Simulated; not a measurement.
## BaSn2

The computed numbers are results of PBE, scalar-relativistic (no spin polarisation) in a plane-wave PAW code at 420 eV, 8×8×6 k-mesh, Gaussian smearing of 0.05 eV. The datasets are the program's generated set soft_2.

Space group P-3m1 (No. 164). a = 4.758 Å, b = 4.758 Å, c = 5.571 Å, α = 90.00°, β = 90.00°, γ = 120.00°
```tsv
atom	site	symmetry	x	y	z
Ba	1b	-3m.	0.0000	0.0000	0.5000
Sn	2d	3m.	0.6667	0.3333	0.8959
```

The chain of runs began from a measured cell (COD), expanded in volume.

Cell and atoms are those of this level's equilibrium.

The run used a cell of 3 atoms; the mesh refers to it.

- Volume: 36.41 Å³/atom
- Bader charges: Ba 1.16; Sn -0.58 e
- Formation energy from the elements (0 K, uncorrected): -0.63 eV/atom (from white tin)
- Bulk modulus (Birch–Murnaghan): 32 GPa

Task: What does PBE give for the band gap?

Result: zero (semimetal).

**The experiment.** The Crystallography Open Database holds a measured cell of trigonal BaSn2 (space group P-3m1) at 293 K (2008): a, c = 4.652, 5.546 Å, 34.65 Å³/atom.

**Comparison.** The computed cell (4.758, 5.571 Å, 36.41 Å³/atom) differs from the database's by +5.1 % in volume, about +1.7 % in length. The axes miss by +2.3 %, +0.5 %. PBE usually overestimates volumes by a few per cent. The static lattice also lacks zero-point motion and thermal expansion, roughly 1.0 to 2.6 % in volume at 293 K by Grüneisen's rule, γ·3k_BT/(B0·V0) with γ of 1 to 2.5, so its own overestimate is larger than the figure.

These numbers lack spin–orbit coupling.

Wall-clock times with 3 atoms in the input, where recorded: PBE fixed-volume relaxation (4 runs), 11 to 15 s each; PBE single point, 28 s. They ran on 2 threads of Arm Neoverse V2. Launch command: `dft run input.yaml --threads 2 --pin off --max-ram 2662MiB --backend cpu --events-out ev --progress --plain --runs-dir out`. The times give a sense of scale, and aren't a controlled comparison. The hosts were shared with other jobs. The program was a development build.
